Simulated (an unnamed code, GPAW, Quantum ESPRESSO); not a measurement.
## TaRu: 6 runs at one level of theory

```
CELL_PARAMETERS angstrom
3.05300 0.00000 0.00000
0.00000 3.05300 0.00000
0.00000 0.00000 3.38900
ATOMIC_POSITIONS crystal
Ta 0.50000 0.50000 0.50000
Ru 0.00000 0.00000 0.00000
```

Alike in all runs: task band structure; functional PBEsol; k mesh 9 × 9 × 8; occupations fermi-dirac, width 0.05 eV; no spin polarisation; no spin-orbit coupling. Pressure is positive in compression and, in plane waves, holds the error of the finite cutoff, which the unnamed code's Pulay term estimates and takes out.

| program and potentials | plane-wave cutoff (eV) | notes | pressure (GPa) |
| --- | --- | --- | --- |
| Quantum ESPRESSO, PseudoDojo 0.4 SR PBEsol stringent | 1796 | 21.5 valence electrons an atom on average | -5.04 |
| Quantum ESPRESSO, GBRV 1.5 PBEsol | 762 | 14.5 valence electrons an atom on average | -5.34 |
| GPAW, PAW data sets generated for this functional | 600 | 14.5 valence electrons an atom on average | -4.96 |
| Quantum ESPRESSO, PseudoDojo 0.4.1 SR PBEsol standard | 1143 | 14.5 valence electrons an atom on average | -4.80 |
| unnamed code, all-electron LAPW, scalar-relativistic | - | - | -4.96 |
| unnamed code, PAW datasets made for the crystal | 260 | 14.5 valence electrons an atom on average | ? |

Problem. Estimate from the other rows what the run with the unnamed code, PAW datasets made for the crystal gave.

Solution. Pressure -4.97 GPa. The other rows, which needn't bracket it: pressure -5.34 to -4.80.

Wall times with 2 atoms in the input: PBEsol band structure in the unnamed code (2 runs), 43 to 44 s each on one thread. The times give a sense of scale. The hosts were shared with other jobs. The unnamed code was a development build. Quantum ESPRESSO was version 7.5.
